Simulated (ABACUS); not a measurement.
A run of ABACUS 3.10.1 is set up as follows.

File INPUT:

```
INPUT_PARAMETERS
suffix              TePd
calculation         scf
basis_type          pw
pseudo_dir          ./
symmetry            1
dft_functional      pbesol
ecutwfc             83
pseudo_rcut         7
nspin               1
nbands              41
ks_solver           dav
smearing_method     fd
smearing_sigma      0.00367493
scf_thr             1e-08
scf_nmax            100
mixing_type         broyden
mixing_beta         0.7
cal_force           1
cal_stress          1
kpar                4
```

File STRU:

```
ATOMIC_SPECIES
Te 127.6000 Te.upf
Pd 106.4200 Pd.upf

LATTICE_CONSTANT
1.8897261246

LATTICE_VECTORS
4.1521000000 0.0000000000 0.0000000000
-2.0760500000 3.5958240791 0.0000000000
0.0000000000 0.0000000000 5.6719000000

ATOMIC_POSITIONS
Direct

Te
0.0
2
0.6666666667 0.3333333333 0.7500000000 1 1 1
0.3333333333 0.6666666667 0.2500000000 1 1 1

Pd
0.0
2
0.0000000000 0.0000000000 0.5000000000 1 1 1
0.0000000000 0.0000000000 0.0000000000 1 1 1
```

The input KPT:

```
K_POINTS
0
Gamma
7 7 5 0 0 0
```

Potentials or basis: PseudoDojo NC SR 0.4.1 PBEsol standard, plane waves.

Command:

```bash
$ OMP_NUM_THREADS=1 mpirun -np 4 abacus > log
```

Problem. Estimate the pressure.

Solution. -0.3 GPa.

Problem. Predict the band gap on the k mesh.

Solution. None (metal or under the smearing width).

Stress tensor (GPa, compression positive):
```
-0.03  0.00  0.00
 0.00 -0.03  0.00
 0.00  0.00 -0.94
```

Caveat: this set's palladium file may shift the pressure by some GPa. Spin-orbit coupling is left out, which matters for the levels of Te.

Cost: a run of the PBEsol single point behind this (4 atoms in its input) took 34 s on 4 MPI ranks of Intel Xeon 6975P-C (Granite Rapids). The host was shared, so the time is rough.
